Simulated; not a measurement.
Response of SiO$_{2}$ to small distortions

```xyz
6
Lattice="4.1801 0.0000 0.0000 0.0000 4.1801 0.0000 0.0000 0.0000 2.6678" Properties=species:S:1:pos:R:3 pbc="T T T"
Si    0.0000    0.0000    0.0000
Si    2.0901    2.0901    1.3339
O     1.2820    1.2820    0.0000
O     0.8080    3.3721    1.3339
O     2.8981    2.8981    0.0000
O     3.3721    0.8080    1.3339
```

Atoms are numbered in the order listed.

The cell comes from COD entry 9001276, which wasn't checked; take it as a given geometry.

Method: DFT, PBE, all-electron PAW with datasets made for the crystal, scalar-relativistic.

Numerical set-up: a Γ-centred 6×6×9 k mesh, Fermi–Dirac smearing of 0.03 eV, cutoff 540 eV (chosen by the program for this cell), no spin polarisation.

The unchanged cell is at 10.82 GPa.

Semilocal functionals give too small gaps.

x, y and z are the Cartesian axes of the cell as listed; fractional coordinates follow a strain, and an engineering shear is twice the off-diagonal strain component.

(1) With this change (equal xy, yz and zx engineering shear strains of -3 %), what becomes of the energy and stress and forces and gap?

With equal xy, yz and zx engineering shear strains of -1 %: energy change +2 meV/atom; stress change (xx, yy, zz, yz, xz, xy) 0.11, 0.11, 0.10, 2.60, 2.60, 3.23 GPa, compression positive; change of the force on O5 (0.026, 0.026, 0.070) eV/Å; gap on the k mesh 5.64 → 5.63 eV.

With equal xy, yz and zx engineering shear strains of +2 %: energy change +8 meV/atom; stress change (xx, yy, zz, yz, xz, xy) 0.45, 0.45, 0.37, -5.01, -5.01, -6.26 GPa, compression positive; change of the force on O3 (0.028, 0.028, 0.122) eV/Å; gap on the k mesh 5.64 → 5.61 eV.

(2) With this change (equal xy, yz and zx engineering shear strains of -2 %), what becomes of the energy and stress and forces and gap?

(3) With this change (equal xy, yz and zx engineering shear strains of +1 %), what becomes of the energy and stress and forces and gap?

(4) With this change (equal xy, yz and zx engineering shear strains of +3 %), what becomes of the energy and stress and forces and gap?

Results:

(1) Energy change +19 meV/atom; stress change (xx, yy, zz, yz, xz, xy) 1.04, 1.04, 0.93, 8.00, 8.00, 9.89 GPa, compression positive; change of the force on O3 (-0.103, -0.103, -0.237) eV/Å; gap on the k mesh 5.64 → 5.57 eV.

(2) Energy change +8 meV/atom; stress change (xx, yy, zz, yz, xz, xy) 0.46, 0.46, 0.40, 5.26, 5.26, 6.53 GPa, compression positive; change of the force on O5 (0.060, 0.060, 0.148) eV/Å; gap on the k mesh 5.64 → 5.61 eV.

(3) Energy change +2 meV/atom; stress change (xx, yy, zz, yz, xz, xy) 0.11, 0.11, 0.09, -2.53, -2.53, -3.16 GPa, compression positive; change of the force on O3 (0.018, 0.018, 0.063) eV/Å; gap on the k mesh 5.64 → 5.63 eV.

(4) Energy change +18 meV/atom; stress change (xx, yy, zz, yz, xz, xy) 1.02, 1.02, 0.82, -7.44, -7.44, -9.30 GPa, compression positive; change of the force on O3 (0.030, 0.030, 0.177) eV/Å; gap on the k mesh 5.64 → 5.57 eV.

Time and hardware: 7 timed runs behind this (inputs of 6 atoms) took 19 to 24 s of wall time each (median 23 s), on 2 threads of Arm Neoverse V1 or Intel Xeon Platinum 8488C (Sapphire Rapids). Launch command: `dft run input.yaml --threads 2 --pin off --max-ram 6144MiB --backend cpu --events-out ev --progress --plain --runs-dir out`. The hosts were shared, and the program was a development build.
